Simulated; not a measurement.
## Ionic part of the dielectric constant of NiO2 at 10 GPa, mode by mode

These are results of DFT PBE+D3(BJ), scalar-relativistic, plane waves, PAW, not measurements. Settings: 420 eV plane-wave cutoff, Γ-centred 12×12×12 mesh, fixed occupations. No spin polarisation. Phonons by linear response, acoustic sum rule imposed.

It takes space group R-3m (No. 166, trigonal). Conventional cell: a = 2.778 Å, b = 2.778 Å, c = 12.086 Å, α = 90.00°, β = 90.00°, γ = 120.00°. Around Ni (site symmetry -3m) lie 6 O at 1.86 Å. O (site symmetry 3m) is surrounded by 3 Ni at 1.86 Å.

Other phases may be more stable at this pressure. The bands were filled as in an insulator; under compression the gap may have closed between mesh points.

The primitive cell has V = 26.93 Å³ and ε∞,yy = 16.719. Each polar mode adds Δε = (4.92064×10⁷/V)·S/ν² along y, with S its oscillator strength in e²/amu, ν in cm⁻¹ and V in Å³.

Question: From these modes, find each Δε and ε0,yy.
```
ν (cm⁻¹) S_yy (e²/amu)
   586.2         0.6924
```

Answer:
| ν (cm⁻¹) | Δε |
| --- | --- |
| 586.2 | 3.68 |

The sum is 3.681, so ε0,yy = 20.40; the run's tensor has 20.40.

Question: Where do the longitudinal modes lie for a wave vector along y?

Answer: At 648 cm⁻¹. The Lyddane–Sachs–Teller product Π(ν_LO/ν_TO)² = 1.22 matches ε0/ε∞ = 1.22.

Cost: 1 run of about 5.8 core-minutes, on Intel Xeon Processor @ 2.70GHz (shared hosts).

The in-plane static response is mainly electronic: the lattice adds only 3.68 to an ε∞,yy of 16.719. This isn't a sign of weak polarity. With one formula unit per primitive cell, symmetry fixes the in-plane polar motion as Ni against both O layers, and the oscillator strength then implies a Ni Born charge close to the formal tetravalent value. In so covalent an oxide, that charge probably reflects dynamic charge transfer along the Ni–O bonds rather than static ionicity. The lattice term stays modest because the mode is stiff, as expected for short, strong bonds between light O and high-valent Ni.

The shift from 586.2 to 648 cm⁻¹ is moderate because the large electronic polarisability screens the macroscopic field. Semilocal functionals usually make gaps too small, so ε∞,yy is probably overestimated, which would also make the LO–TO splitting too small. The agreement with the Lyddane–Sachs–Teller relation shows internal consistency, not the accuracy of ε∞. Nothing here fixes the response along the layer normal, which involves a different polar mode.
